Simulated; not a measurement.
How much do the gradients of LiAl2H6BrO6 depend on the method?

Cell: a Materials Project structure (computed, not necessarily an observed phase), its atoms then relaxed with PBE in this cell.

Space group P6_3/mcm (No. 193); a = 5.2035, c = 14.5320 Å, γ = 120.00°.

| site | Wyckoff | site symmetry | x | y | z |
| --- | --- | --- | --- | --- | --- |
| Li | 2b | -3.m | 0.0000 | 0.0000 | 0.5000 |
| Al | 4d | 3.2 | 0.3333 | 0.6667 | 0.5000 |
| H | 12k | ..m | 0.0000 | 0.6833 | 0.8687 |
| Br | 2a | -62m | 0.0000 | 0.0000 | 0.2500 |
| O | 12k | ..m | 0.0000 | 0.6306 | 0.9332 |

One atom of each set is listed.

First run. Method: Kohn–Sham DFT, PBE, plane waves and PAW, scalar-relativistic, 420 eV cutoff, Γ-centred 5×5×2 k-points, Fermi–Dirac smearing 0.02 eV.

```tsv
site	V_zz (10²¹ V/m²)	η
Li	0.10	0.00
Al	0.30	0.00
H	3.84	0.05
Br	0.52	0.00
O	11.47	0.56
```

Second run. The same atoms and settings, except that the functional is PBEsol.

Q: Given the first result, estimate the second.

A: 

| site | V_zz | η | change of V_zz |
| --- | --- | --- | --- |
| Li | 0.10 | 0.00 | 0.00 |
| Al | 0.32 | 0.00 | +0.02 |
| H | 3.89 | 0.05 | +0.05 |
| Br | 1.07 | 0.00 | +0.55 |
| O | 11.03 | 0.57 | -0.44 |

The largest change of V_zz is on Br, from 0.52 to 1.07. In per cent, |V_zz| changes by +1 on H, +106 on Br, -4 on O (all sites that start above 0.5).

For the first run: With these PAW files V_zz is typically within 2 to 3 % of all-electron values, but misses above 10 % occur on Li.
For the second run: The largest force is 0.3 eV/Å, so the atoms aren't at the calculated equilibrium and relaxing them would move these values.

Time and hardware: of two timed runs behind this (inputs of 32 atoms), the shorter needed 16 s of wall time and the longer 40 s, on one thread of Intel Xeon 6975P-C (Granite Rapids). Launch command: `dft run input.yaml --threads 1 --pin off --max-ram 2560MiB --backend cpu --events-out ev --progress --plain --runs-dir out`. The hosts were shared, and the program was a development build.
